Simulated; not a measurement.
**InTe: levels along high-symmetry lines**

```
CELL_PARAMETERS angstrom
0.00000 3.11983 3.11983
3.11983 0.00000 3.11983
3.11983 3.11983 0.00000
ATOMIC_POSITIONS crystal
In 0.00000 0.00000 0.00000
Te 0.50000 0.50000 0.50000
```

Atoms are numbered in the order listed.

The conventional cell has a = 6.240 Å, b = 6.240 Å, c = 6.240 Å, α = 90.00°, β = 90.00°, γ = 90.00°. In (atom 1) is surrounded by 6 Te at 3.12 Å. Te (atom 2) is surrounded by 6 In at 3.12 Å.

The cell is the one relaxed in the Materials Project (mp-2597), not relaxed further here; entries there can be hypothetical.

No spin–orbit coupling, which matters for the heavy atoms here.

These are results of DFT, r2SCAN, all-electron LAPW, scalar-relativistic, not measurements.

Settings: a Γ-centred 9×9×9 k mesh, Fermi–Dirac smearing of 0.08 eV, basis error target 0.25 meV/atom, no spin polarisation.

Points in fractions of the reciprocal vectors of this cell: Γ (0, 0, 0), X (0.5, 0, 0.5), U (0.625, 0.25, 0.625), K (0.375, 0.375, 0.75), L (0.5, 0.5, 0.5), W (0.5, 0.25, 0.75). The path joins them by straight lines in the order Γ–X–U–K–Γ–L–W–X; legs that retrace an earlier one aren't tabulated. Energies are in eV from the Fermi level.

Problem. Metal or insulator at this level of theory?

Solution. No gap opens: metallic or semimetallic.

Problem. Tabulate bands 21 to 25, counted from the lowest band of the run, along the path.

Solution. 
| k (1/Å) | point | band 21 | band 22 | band 23 | band 24 | band 25 |
| --- | --- | --- | --- | --- | --- | --- |
| 0.00 | Γ | -1.87 | -1.87 | -1.87 | 5.46 | 5.46 |
| 0.25 |  | -2.15 | -2.15 | -0.01 | 3.27 | 4.92 |
| 0.50 |  | -2.75 | -2.75 | -0.75 | 3.77 | 3.88 |
| 0.76 |  | -3.26 | -3.26 | -3.01 | 3.24 | 6.53 |
| 1.01 | X | -4.09 | -3.45 | -3.45 | 3.03 | 7.05 |
| 1.10 |  | -4.45 | -3.42 | -3.09 | 3.13 | 6.80 |
| 1.18 |  | -4.97 | -3.32 | -2.55 | 3.41 | 6.22 |
| 1.27 |  | -5.13 | -3.15 | -2.01 | 3.84 | 5.52 |
| 1.36 | U | -4.94 | -2.93 | -1.50 | 4.21 | 4.81 |
| 1.52 |  | -4.66 | -3.35 | -0.63 | 3.39 | 4.90 |
| 1.67 |  | -4.27 | -3.90 | 0.15 | 2.51 | 5.51 |
| 1.83 |  | -4.66 | -3.35 | -0.63 | 3.39 | 4.90 |
| 1.98 | K | -4.94 | -2.93 | -1.50 | 4.21 | 4.81 |
| 2.25 |  | -4.13 | -2.04 | -0.01 | 3.02 | 3.30 |
| 2.51 |  | -3.10 | -1.45 | 1.25 | 2.19 | 2.55 |
| 2.78 |  | -2.21 | -1.67 | -0.09 | 3.88 | 3.92 |
| 3.05 | Γ | -1.87 | -1.87 | -1.87 | 5.46 | 5.46 |
| 3.27 |  | -1.85 | -1.85 | -0.49 | 4.45 | 4.53 |
| 3.48 |  | -1.78 | -1.78 | 0.59 | 3.28 | 3.28 |
| 3.70 |  | -1.67 | -1.67 | 1.14 | 2.38 | 2.38 |
| 3.92 | L | -1.62 | -1.62 | 1.36 | 2.04 | 2.04 |
| 4.10 |  | -2.33 | -1.91 | 0.76 | 1.79 | 2.66 |
| 4.28 |  | -3.44 | -2.80 | 0.22 | 2.15 | 4.32 |
| 4.45 |  | -4.27 | -3.90 | 0.15 | 2.51 | 5.51 |
| 4.63 | W | -4.57 | -4.57 | 0.16 | 2.70 | 5.54 |
| 4.76 |  | -4.90 | -4.20 | -0.52 | 3.47 | 4.58 |
| 4.88 |  | -5.15 | -3.83 | -1.66 | 3.77 | 4.90 |
| 5.01 |  | -4.61 | -3.56 | -2.74 | 3.22 | 6.32 |
| 5.14 | X | -4.09 | -3.45 | -3.45 | 3.03 | 7.05 |

Timing: the run behind this (2 atoms in its input) needed 33 s of wall time on one thread (processor not recorded). The program was a development build.
